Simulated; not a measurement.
## Kick test of a cell of MgZnO₂

It was relaxed at this level from a Materials Project cell.

These are results of an electronic-structure code, DFT PBE, scalar-relativistic, plane waves, PAW, not measurements. Plane waves to 420 eV, a k mesh through Γ of 12×12×6 on the computed 4-atom cell and Gaussian smearing (0.02 eV); no spin polarisation.

The cell below (4 atoms, space group P3m1 (No. 156)) is relaxed within its symmetry.

```
CELL_PARAMETERS angstrom
3.29925 0.00000 0.00000
-1.64962 2.85723 0.00000
0.00000 0.00000 5.20128
ATOMIC_POSITIONS crystal
Mg 0.33333 0.66667 0.49668
Zn 0.66667 0.33333 0.00357
O 0.33333 0.66667 0.88257
O 0.66667 0.33333 0.38917
```

For the test a repeat of it with 8 atoms (edges 3.30, 5.20, 5.71 Å) was strained at random (σ = 1.5 % a component), the atoms were moved at random (σ = 0.15 Å), and all was relaxed again on a coarse 4×4×2 mesh (in the run’s order of axes) with 0.10 eV smearing, with no symmetry imposed.

Question: What happens?

Answer: It returns, within 1 meV/atom of the unmoved cell on that mesh and with the same symmetry when read at 0.1 Å (Cm at 0.01 Å, so small strains and shifts remain). No instability shows in this cell; modes of other wave vectors, which need another repeat, aren't tested.

Wall time of the runs, where recorded: PBE single point (8 atoms), 5 s; PBE cell relaxation (2 runs, 4 to 8 atoms), 34 to 44 s each. They ran on one thread of Arm Neoverse V2. The times give a sense of scale, and aren't a controlled comparison. The hosts were shared with other jobs. The program was a development build.
